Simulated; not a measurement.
Crystal: RuN.

```
CELL_PARAMETERS angstrom
0.00000 2.28214 2.28214
2.28214 0.00000 2.28214
2.28214 2.28214 0.00000
ATOMIC_POSITIONS crystal
Ru 0.00000 0.00000 0.00000
N 0.25000 0.25000 0.25000
```

The cell comes from a database or a generator and needn't be the stable form of this composition.

Program: an electronic-structure code. Alike in all runs: potentials or basis built-in PAW; no spin polarisation; cell as given; k mesh 5 × 5 × 5; smearing fermi-dirac 0.05 eV; the mesh is coarse, so values aren't converged.

Problem. Order these runs on this cell by their pressure, lowest first.
A. level r2SCAN50; cutoff (eV) 500
B. level HF; cutoff (eV) 420
C. level r2SCAN0; cutoff (eV) 500
D. level r2SCANh; cutoff (eV) 500
E. level HSEsol; cutoff (eV) 420; points for each segment of the path 4

Solution. A (-19.6 GPa), E (-17.6 GPa), C (-14.0 GPa), D (-9.8 GPa), B (-2.9 GPa).

Caveats: all runs use coarse meshes; the PAW data sets come from PBE, with cores solved anew for the run's functional, which leaves a small shift of forces and pressure; the thresholds are loose for stress; so large a pressure means that the cell lies far from this level's equilibrium, or that cutoff or potentials fall short (some runs).

Wall-clock times with 2 atoms in the input: HF single point, 27 s; r2SCAN50 single point, 34 s; r2SCAN0 single point, 50 s; r2SCANh single point, 56 s; HSEsol band structure, 99 s. They ran on one NVIDIA H100 GPU, with 2 threads of AMD EPYC 7R13 (Zen 3). The times give a sense of scale, and aren't a controlled comparison. The hosts were shared with other jobs. The program was a development build.
